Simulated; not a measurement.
## Ce3Al4Si6: Coordination and 27Al quadrupole coupling

Cell: a computed structure from the Materials Project (it need not be an observed phase), taken as it stands.

```cif
data_Ce3Al4Si6
_symmetry_space_group_name_H-M 'P-3m1'
_symmetry_Int_Tables_number 164
_cell_length_a 4.1625
_cell_length_b 4.1625
_cell_length_c 17.6716
_cell_angle_alpha 90.000
_cell_angle_beta 90.000
_cell_angle_gamma 120.000
loop_
_atom_site_label
_atom_site_type_symbol
_atom_site_symmetry_multiplicity
_atom_site_Wyckoff_symbol
_atom_site_fract_x
_atom_site_fract_y
_atom_site_fract_z
Ce1 Ce 2 c 0.0000 0.0000 0.8908
Ce3 Ce 1 b 0.0000 0.0000 0.5000
Al4 Al 2 d 0.3333 0.6667 0.2526
Al6 Al 2 d 0.3333 0.6667 0.6404
Si8 Si 2 d 0.3333 0.6667 0.0021
Si9 Si 2 d 0.6667 0.3333 0.2153
Si11 Si 2 d 0.6667 0.3333 0.6025
```

One atom of each set is listed.

Level of theory: DFT, PBE, plane waves and PAW, scalar-relativistic, 420 eV cutoff, Γ-centred 9×9×2 k-points, Fermi–Dirac smearing 0.05 eV.

Q(27Al) = 146.6 mb.

(1) Order the Al environments from the weakest to the strongest quadrupole coupling.
A. Al6: 4 Si at 2.49–2.55 Å; also 3 Al at 3.06 Å
B. Al4: 4 Si at 2.49–2.56 Å; also 3 Al at 3.06 Å

## Answers

(1) B (0.223 MHz, η = 0.00), A (1.10 MHz, η = 0.00).

An axis of threefold or higher order runs through Al4 and Al6, so V_zz lies along it and η is zero.

With no gap above 0.1 eV, as in a metal, the gradients converge slowly in k; expect changes of a tenth or more on a denser mesh. Semilocal functionals can leave a metal where correlation in the d or f shell opens a gap in the real compound, and that would change the values at and beside Ce.

The run behind this (13 atoms in its input) needed 43 s (wall time) on one thread of Arm Neoverse V1. Command: `dft run input.yaml --threads 1 --pin off --max-ram 2560MiB --backend cpu --events-out ev --progress --plain --runs-dir out`. The host was shared, so the time is rough. The program was a development build.
